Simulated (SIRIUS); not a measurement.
MnPd: band structure with WC

The system is MnPd.

```xyz
2
Lattice="2.8770 0.0000 0.0000 0.0000 2.8770 0.0000 0.0000 0.0000 3.5850" Properties=species:S:1:pos:R:3 pbc="T T T"
Pd    1.4012    1.3538    1.8174
Mn   -0.0435   -0.0632   -0.0409
```

The cell isn't the ideal one: atoms moved at random.

| Quantity | Value |
| --- | --- |
| Program | SIRIUS 7.12.0 |
| Task | band structure |
| Functional | WC |
| Potentials or basis | all-electron FP-LAPW (Koelling-Harmon valence) |
| Cutoff | 184 eV |
| Basis | apw+lo standard |
| k mesh | 9 × 9 × 8 |
| Occupations | gaussian, width 0.02 eV |
| Spin | collinear spin, ferromagnetic start |
| Starting moments | [0.0, 4.0] μB |
| Muffin tin radii | Mn 2.39, Pd 2.54 bohr |
| Basis cutoff (gk_cutoff) | 3.68 1/bohr |
| Cutoff of density and potential (pw_cutoff) | 20 1/bohr |
| lmax of the basis | 12 |
| lmax of density and potential | 8 |
| Valence relativity | koelling_harmon |
| Core states | Mn 1s2s2p, Pd 1s2s2p3s3p3d |
| Local orbitals (radial functions) | Mn 13, Pd 13 |
| Reference energy of the basis | 0.26 Ha |
| Coordinate units | lattice |
| Smallest sphere radius times basis cutoff | 8.8 |
| Start of the SCF | LDA density |

- Largest force: 0.094 eV/Å
- Band gap along the path: none (metal or under the smearing width)
- All electrons inside the program's atomic spheres: Pd 44.99; Mn 23.73 (radii Mn 2.39, Pd 2.54 bohr)

Forces in eV/Å, atoms in the order of the input:
```
Pd  -0.010  0.034 -0.087
Mn   0.010 -0.034  0.086
```

Levels at the corners of the path, in eV from the Fermi level:
Spin up:
| point | band 14 | band 15 | band 16 | band 17 | band 18 | band 19 |
| --- | --- | --- | --- | --- | --- | --- |
| Γ | -1.74 | -0.93 | -0.07 | 0.67 | 0.79 | 0.80 |
| X | -1.98 | -1.30 | -1.22 | -0.34 | 0.08 | 1.10 |
| M | -0.01 | 0.61 | 0.92 | 0.92 | 0.94 | 1.81 |
| Γ | -1.74 | -0.93 | -0.07 | 0.67 | 0.79 | 0.80 |
| Z | -1.63 | -1.59 | -1.53 | -0.22 | -0.22 | 0.04 |
| R | -0.72 | -0.37 | 0.31 | 0.39 | 0.69 | 0.70 |
| A | -1.64 | -1.60 | -0.65 | 0.23 | 0.95 | 7.56 |
| Z | -1.63 | -1.59 | -1.53 | -0.22 | -0.22 | 0.04 |
Spin down:
| point | band 12 | band 13 | band 14 | band 15 | band 16 | band 17 | band 18 | band 19 | band 20 | band 21 |
| --- | --- | --- | --- | --- | --- | --- | --- | --- | --- | --- |
| Γ | -2.64 | -2.64 | -1.74 | -0.93 | -0.07 | 0.67 | 0.79 | 0.80 | 4.42 | 10.92 |
| X | -3.11 | -2.56 | -1.98 | -1.30 | -1.22 | -0.34 | 0.08 | 1.10 | 1.83 | 11.97 |
| M | -4.25 | -0.66 | -0.01 | 0.61 | 0.92 | 0.92 | 0.94 | 1.81 | 1.81 | 8.10 |
| Γ | -2.64 | -2.64 | -1.74 | -0.93 | -0.07 | 0.67 | 0.79 | 0.80 | 4.42 | 10.92 |
| Z | -2.35 | -2.34 | -1.63 | -1.59 | -1.53 | -0.22 | -0.22 | 0.04 | 0.39 | 15.80 |
| R | -2.83 | -2.24 | -0.72 | -0.37 | 0.31 | 0.39 | 0.69 | 0.70 | 0.81 | 6.13 |
| A | -2.17 | -1.67 | -1.64 | -1.60 | -0.65 | 0.23 | 0.95 | 7.56 | 7.56 | 8.11 |
| Z | -2.35 | -2.34 | -1.63 | -1.59 | -1.53 | -0.22 | -0.22 | 0.04 | 0.39 | 15.80 |

Wall time 14 min on 1 thread of Arm Neoverse V1, on a shared host, peak memory 1.8 GiB.

Caveat: the starting moments collapsed, and a magnetic state may lie lower.
